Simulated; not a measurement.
Crystal: TaNi3.

```xyz
4
Lattice="-1.8135 1.8135 3.7275 1.8135 -1.8135 3.7275 1.8135 1.8135 -3.7275" Properties=species:S:1:pos:R:3 pbc="T T T"
Ta    0.0000    0.0000    0.0000
Ni    0.0000    0.0000    3.7275
Ni    1.8135    0.0000    1.8638
Ni    0.0000    1.8135    1.8638
```

Alike in all runs: program unnamed; functional PBEsol; potentials or basis built-in PAW; cutoff 420 eV (not typed: the program's choice for these potentials); k mesh 9 × 9 × 9; occupations fermi-dirac, width 0.05 eV.

Starts and where they ended:

```csv
start,free energy over the lowest (meV/atom),net moment (μB),site or absolute moments (μB),gap
"collinear spin, ferromagnetic start of up to 2 μB; fixed moment 6",1205.9,6.00,"Ta +1.03; Ni +1.39, +1.33",-
"collinear spin, ferromagnetic start of up to 0.27 μB; fixed moment 0.8",39.0,0.80,"Ta +0.12; Ni +0.25, +0.15",-
"collinear spin, program default start; fixed moment 0",0.0,0.00,-,-
"collinear spin, ferromagnetic start of up to 0.73 μB; fixed moment 2.2",215.6,2.20,"Ta +0.25; Ni +0.58, +0.56",-
"collinear spin, ferromagnetic start of up to 1.5 μB; fixed moment 4.5",712.2,4.50,"Ta +0.68; Ni +1.20, +1.02",-
"collinear spin, ferromagnetic start of up to 0.5 μB; fixed moment 1.5",118.9,1.50,"Ta +0.19; Ni +0.40, +0.36",-
"collinear spin, ferromagnetic start of up to 1.27 μB; fixed moment 3.8",526.1,3.80,"Ta +0.52; Ni +1.06, +0.88",-
"collinear spin, ferromagnetic start of up to 1 μB; fixed moment 3",352.7,3.00,"Ta +0.37; Ni +0.84, +0.73",-
```

All polarised runs hold their moment fixed, so the table maps the energy against it. A still lower state may exist.

Caveats: the total moment is fixed, so each spin has its own Fermi level.

Timing: 8 timed runs behind this (PBEsol single point; inputs of 4 atoms) took 8.6 to 19 s of wall time each (median 11 s), on 2 threads of Arm Neoverse V2. Launch command: `dft run input.yaml --threads 2 --pin off --max-ram 5632MiB --backend cpu --events-out ev --progress --plain --runs-dir out`. The hosts were shared, and the program was a development build.
